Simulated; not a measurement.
# Relaxation: Sr$_{2}$InPt$_{2}$

Launch command:

```bash
dft run input.yaml --threads 2 --pin off --max-ram 3584MiB --backend cpu --events-out ev --progress --plain --runs-dir out
```

The input file (plane waves):

```yaml
crystal:
  lattice:
    - [5.200248, 3.033647, 0.0]
    - [5.200248, -3.033647, 0.0]
    - [1.916171, 0.0, -8.188943]
  atoms:
    - { symbol: Pt, position: [0.27382, 0.99836, 0.99744] }
    - { symbol: Pt, position: [0.00164, 0.72618, 0.50256] }
    - { symbol: Pt, position: [0.72618, 0.00164, 0.00256] }
    - { symbol: Pt, position: [0.99836, 0.27382, 0.49744] }
    - { symbol: In, position: [0.1312, 0.8688, 0.75] }
    - { symbol: In, position: [0.8688, 0.1312, 0.25] }
    - { symbol: Sr, position: [0.49302, 0.21062, 0.64778] }
    - { symbol: Sr, position: [0.78938, 0.50698, 0.85222] }
    - { symbol: Sr, position: [0.50698, 0.78938, 0.35222] }
    - { symbol: Sr, position: [0.21062, 0.49302, 0.14778] }
  symmetry: { tolerance: 0.0003 }
kpoints:
  mp_grid: { grid: [4, 4, 3], shift: [0, 0, 0] }
magnetization:
  spin_polarized: false
scf:
  occupations: { method: gaussian, width: 0.1422 }
  lower_state_search: "off"
hamiltonian:
  pseudopotentials: { kind: paw }
  xc: pbesol
basis:
  ecutwfc: 420
  fft_grid_basis: typed
relax:
  max_steps: 60
  f_tol: 0.03
output:
  forces: true
  stress: true
  eigenvalues: true
  bader: true
  populations: true
  elf: true
  write_potential: true
  volumetric_format: npy
  dos:
    e_range: [-12, 8]
    de: 0.05
    projected: { site_lists: { In: [In], Pt: [Pt], Sr: [Sr] } }
checkpoint:
  read: saved_state
```

Origin of the cell: a database entry, scaled a little.

The saved state is a converged single point of the same cell.

Steps:

| step | ΔF (meV/atom) | max force component (eV/Å) | SCF iterations | step was |
| --- | --- | --- | --- | --- |
| 1 | 0.0 | 0.123 | 7 | accepted |
| 2 | -1.1 | 0.022 | 7 | accepted |
| 3 | -1.1 | 0.022 | 2 | accepted |

Before:

Space group C2/c (No. 15); the run's cell has a = 6.020 Å, b = 6.020 Å, c = 8.410 Å, α = 78.65°, β = 78.65°, γ = 60.52°. Shortest distances: Pt–Pt 2.74 Å, In–Pt 2.77 Å, Pt–Sr 3.23 Å, In–Sr 3.54 Å.

The relaxed structure.

Space group C2/c (No. 15); the run's cell has a = 6.020 Å, b = 6.020 Å, c = 8.410 Å, α = 78.65°, β = 78.65°, γ = 60.52°. Shortest distances: Pt–Pt 2.70 Å, In–Pt 2.78 Å, Pt–Sr 3.24 Å, In–Sr 3.51 Å.

```yaml
crystal:
  lattice:
    - [5.20025, 3.03365, 0.00000]
    - [5.20025, -3.03365, 0.00000]
    - [1.91617, 0.00000, -8.18894]
  atoms:
    - { symbol: Pt, position: [0.27723, 0.99914, 0.99603] }
    - { symbol: Pt, position: [0.00086, 0.72277, 0.50397] }
    - { symbol: Pt, position: [0.72277, 0.00086, 0.00397] }
    - { symbol: Pt, position: [0.99914, 0.27723, 0.49603] }
    - { symbol: In, position: [0.12431, 0.87569, 0.75000] }
    - { symbol: In, position: [0.87569, 0.12431, 0.25000] }
    - { symbol: Sr, position: [0.49305, 0.21046, 0.64700] }
    - { symbol: Sr, position: [0.78954, 0.50695, 0.85300] }
    - { symbol: Sr, position: [0.50695, 0.78954, 0.35300] }
    - { symbol: Sr, position: [0.21046, 0.49305, 0.14700] }
```

```yaml
Free_energy_lowered_by: 1.1 meV/atom
Final_pressure: -3.36 GPa
Relaxation_steps_listed: 3
Gap_on_the_mesh: none (metal)
```

Caveats: no moments, though an odd count or open d shells may carry them; no spin-orbit coupling, though heavy elements are present; the SCF threshold is looser than advised for a stress; the k mesh is coarse if the cell is a metal; the relaxation held the start's symmetry, so the end may be a saddle point.

Time: 87 s on 2 threads of Arm Neoverse V1 (shared host), peak memory 0.77 GiB, from a saved density.
